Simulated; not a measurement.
The guess for SnCl2 was made by a generator: random cell by space group and Wyckoff sites (P-6m2, No. 187). Its size is a rough estimate.

```cif
data_structure
_symmetry_space_group_name_H-M 'P 1'
_symmetry_Int_Tables_number 1
_cell_length_a 5.4104
_cell_length_b 5.4104
_cell_length_c 7.9762
_cell_angle_alpha 90.000
_cell_angle_beta 90.000
_cell_angle_gamma 120.000
_cell_volume 202.21
loop_
_atom_site_label
_atom_site_type_symbol
_atom_site_fract_x
_atom_site_fract_y
_atom_site_fract_z
_atom_site_occupancy
Sn1 Sn 0.33333 0.66667 0.50000 1
Sn2 Sn 0.33333 0.66667 0.00000 1
Cl1 Cl 0.11162 0.88838 0.00000 1
Cl2 Cl 0.11162 0.22323 0.00000 1
Cl3 Cl 0.77677 0.88838 0.00000 1
Cl4 Cl 0.66667 0.33333 0.00000 1
```

Method: DFT PBE, scalar-relativistic, plane waves, PAW. Cutoff 420 eV, Gaussian smearing, Γ-centred meshes. Cell and atoms relax first on a coarse mesh and then on a finer one. In between, the cell is made exact in the group found at 0.06 Å. In metals the finer mesh still leaves noise of several meV/atom or more. The steps can't lower the symmetry of their start. No spin polarisation.

A guess keeps its type if space group and coordination stay and the shape of the cell changes little (axis ratios within about 15 %, angles within 6°); the volume may change.

Question: Will the relaxed cell still be of the starting type?

Answer: It doesn't keep its type. The symmetry stays P-6m2 (No. 187). The volume per atom grows by 46.5 %, from 33.7 to 49.4 Å³. The shortest distance goes from 1.81 Å (Cl–Cl) to 2.39 Å (Sn–Cl). The ratio c/a of the conventional cell changes by a factor of 0.53. Counting neighbours within 15 % of an atom's shortest distance, the start has Cl 3/9, Sn 3/8 and the end Cl 1/6, Sn 2/3. In detail, at the end Sn on its first site has 2 Sn at 2.95 Å and 6 Cl at 3.80 Å; Sn on its second site has 3 Cl at 2.39 Å, 2 Sn at 2.95 Å and 3 Cl at 4.40 Å; Cl on a site of symmetry mm2 is surrounded by 1 Sn at 2.39 Å, 2 Cl at 3.47 Å, 2 Sn at 3.80 Å and 2 Cl at 3.81 Å; 1 more site not described.

```
Sn Cl
1.0
     7.61717    0.00000    0.00000
    -3.80858    6.59666    0.00000
     0.00000    0.00000    5.89661
Sn Cl
2 4
Direct
  0.33333 0.66667 0.50000
  0.33333 0.66667 0.00000
  0.15189 0.84811 0.00000
  0.15189 0.30378 0.00000
  0.69622 0.84811 0.00000
  0.66667 0.33333 0.00000
```

The zero of energy is the elements' standard structures at the same level (Cl₂ as a molecule); no fitted shifts are applied. The references include grey tin.

Question: At what energy does it end?

Answer: −0.13 eV/atom.

The last run used a 6×6×6 mesh for its 6-atom cell and Gaussian smearing of 0.10 eV. Weakly bound directions are ill-defined at this level, which has no dispersion term. Symmetry constrained the relaxation, so the result can be a saddle point. Another cell of SnCl2 relaxed alike, in Pnma (a cell as deposited in COD), lies 0.91 eV/atom lower, so this cell isn't the stable form at this level.

In counts of neighbours, a slash parts the counts of unlike sites.

Wall time of the runs, where recorded: PBE single point (6 atoms), 6.2 s; PBE cell relaxation (4 runs, 6 to 12 atoms), 19 s to 1.9 min each. They ran on one thread of Intel Xeon Platinum 8488C (Sapphire Rapids). Launch command: `dft run input.yaml --threads 1 --pin off --max-ram 2560MiB --backend cpu --events-out ev --progress --plain --runs-dir out`. Each time covers all that its run computed. The hosts were shared with other jobs. The program was a development build.
